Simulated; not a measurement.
# AlRh across functionals

```
CELL_PARAMETERS angstrom
2.97732 0.00000 0.00000
0.00000 2.97732 0.00000
0.00000 0.00000 2.97732
ATOMIC_POSITIONS crystal
Al 0.00000 0.00000 0.00000
Rh 0.50000 0.50000 0.50000
```

Atoms are numbered in the order listed.

Conventional cell: a = 2.977 Å, b = 2.977 Å, c = 2.977 Å, α = 90.00°, β = 90.00°, γ = 90.00°. Al (atom 1) has 8 Rh at 2.58 Å as nearest neighbours. Rh (atom 2) has 8 Al at 2.58 Å as nearest neighbours.

Structure from Materials Project entry mp-364 (possibly hypothetical), not relaxed further.

One fixed cell is solved with several functionals by LAPW (all electrons), scalar-relativistically. A positive pressure means that the functional wants a larger cell.

Settings: a Γ-centred 11×11×11 k mesh, Fermi–Dirac smearing of 0.03 eV, basis error target 0.5 meV/atom, no spin polarisation.

**Question.** One of the runs gave P (GPa) = -1.02, lowest level at Γ above −25 eV, from the valence-band top or, without a gap, the Fermi level (eV) = -10.96. Which setting was it?
A. LDA
B. r²SCAN
C. PBE
D. PBEsol

**Answer.** D. The full set:
```tsv
setting	P (GPa)	lowest level at Γ above −25 eV, from the valence-band top or, without a gap, the Fermi level (eV)
r²SCAN	0.34	-11.52
LDA	-6.00	-10.94
PBEsol	-1.02	-10.96
PBE	5.03	-10.94
```

Run times: 4 timed runs behind this (inputs of 2 atoms) took 15 to 19 s of wall time each, on one thread (processor not recorded). Launch command: `dft run input.yaml --threads 1 --pin off --max-ram 2048MiB --backend cpu --events-out ev --progress --plain --runs-dir out`. The program was a development build.
